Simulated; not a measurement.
ZrRu: strain energy, fitted

ZrRu, Pm-3m, a = 3.270 Å. The structure is a COD entry; whether it is the stable form wasn't checked. The program: PBE, PAW, 420 eV, Γ-centred 14×14×14 mesh on 2 atoms, Gaussian smearing 0.10 eV; no spin polarisation. Series: biaxial strain in the a-b plane, c and atoms relaxed; x is the strain in per cent. y is the free energy over the unstrained cell, V0 = 17.485 Å³/atom.

```tsv
x (%)	y (meV/atom)
-4.5	82.49
-3.0	37.30
-1.5	?
0.0	0.00
1.5	8.98
3.0	35.05
4.5	76.91
```

Q: Fit y = c2 x² + c3 x³ to the other rows, turn c2 into a modulus, and predict the missing energy.

A: Least squares on the rows shown. y = 3.9501 x² − 0.031472 x³. In eV per unit strain² c2 is 39.50; M is the biaxial modulus (E = M V0 ε²): 39.50 × 160.2 / (17.485) = 362 GPa. At x = -1.5 the fit asked for gives 8.99 meV/atom. The run gave 9.31 meV/atom, so the fit is 0.32 meV/atom too low, within the rms miss on the fitted rows (0.48 meV/atom).

Wall times with 2 atoms in the input, where recorded: PBE single point, 6.4 s; PBE cell relaxation (6 runs), 26 to 59 s each. They ran on one thread (processor not recorded). This isn't a like-for-like benchmark. The program was a development build.
